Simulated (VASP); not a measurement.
TiNCl:

```xyz
6
Lattice="3.2580 0.0000 0.0000 0.0000 3.9370 0.0000 0.0000 0.0000 7.8030" Properties=species:S:1:pos:R:3 pbc="T T T"
Ti    0.0000    1.9685    0.7803
Ti    1.6290    0.0000    7.0227
N     1.6290    1.9685    7.4128
N     0.0000    0.0000    0.3901
Cl    1.6290    1.9685    2.5750
Cl    0.0000    0.0000    5.2280
```

| Item | Value |
| --- | --- |
| Program | VASP 6.6.1 |
| Task | relaxation of cell and atoms |
| Functional | rev-vdW-DF2 |
| Potentials or basis | VASP PAW PBE potentials, release 64 (Ti_sv, N, Cl) |
| Cutoff | 600 eV |
| k mesh | 8 × 8 × 4 |
| Occupations | gaussian, width 0.03 eV |
| Spin | no spin polarisation |

At the start: pressure 0.5 GPa; volume 16.68 Å³/atom.

Problem. How do energy, volume and symmetry change on relaxing?

Solution. Over 21 steps the energy falls by 2.5 meV/atom and the volume is 16.66 Å³/atom (-0.1 %); space group Pmmn (No. 59, to 0.05 Å).

Step by step:
```
step  energy change (eV)  largest force (eV/Å)  pressure (GPa)  volume (Å³)
   1              0.0000                0.4814            0.49       100.09
   2             -0.0079                0.2914           -0.22       100.82
   3             -0.0137                0.0567            0.00       100.53
   4             -0.0143                0.0189            0.01       100.56
   5             -0.0144                0.0175            0.02       100.56
   6             -0.0144                0.0159           -0.06       100.59
   7             -0.0144                0.0135           -0.10       100.61
   8             -0.0144                0.0130           -0.13       100.59
   9             -0.0145                0.0128           -0.10       100.52
  10             -0.0146                0.0111           -0.05       100.39
  11             -0.0146                0.0271            0.03       100.14
  12             -0.0147                0.0193            0.03       100.24
  13             -0.0147                0.0123            0.00       100.34
  14             -0.0147                0.0161           -0.04       100.29
  15             -0.0147                0.0187           -0.02       100.26
  16             -0.0147                0.0195           -0.02       100.25
  17             -0.0147                0.0175            0.01       100.19
  18             -0.0148                0.0125            0.08       100.02
  19             -0.0148                0.0105            0.11        99.95
  20             -0.0148                0.0067            0.07        99.95
  21             -0.0148                0.0072           -0.02        99.94
```

Final structure:
```
Ti N Cl
1.0
     3.25684    0.00000    0.00000
     0.00000    3.93893    0.00000
     0.00000    0.00000    7.79050
Ti N Cl
2 2 2
Direct
  0.00000 0.50000 0.09888
  0.50000 0.00000 0.90112
  0.50000 0.50000 0.95026
  0.00000 0.00000 0.04974
  0.50000 0.50000 0.33396
  0.00000 0.00000 0.66604
```

Caveat: the PAW data sets were made with another functional, which shifts forces and pressure a little.

Run time: the rev-vdW-DF2 cell relaxation behind this (6 atoms in its input) took 16 min on 4 MPI ranks of AMD EPYC 9R45 (Zen 5). The command was `mpirun -np 4 vasp_std > vasp.out`. The host was shared with other jobs, which can slow a run.
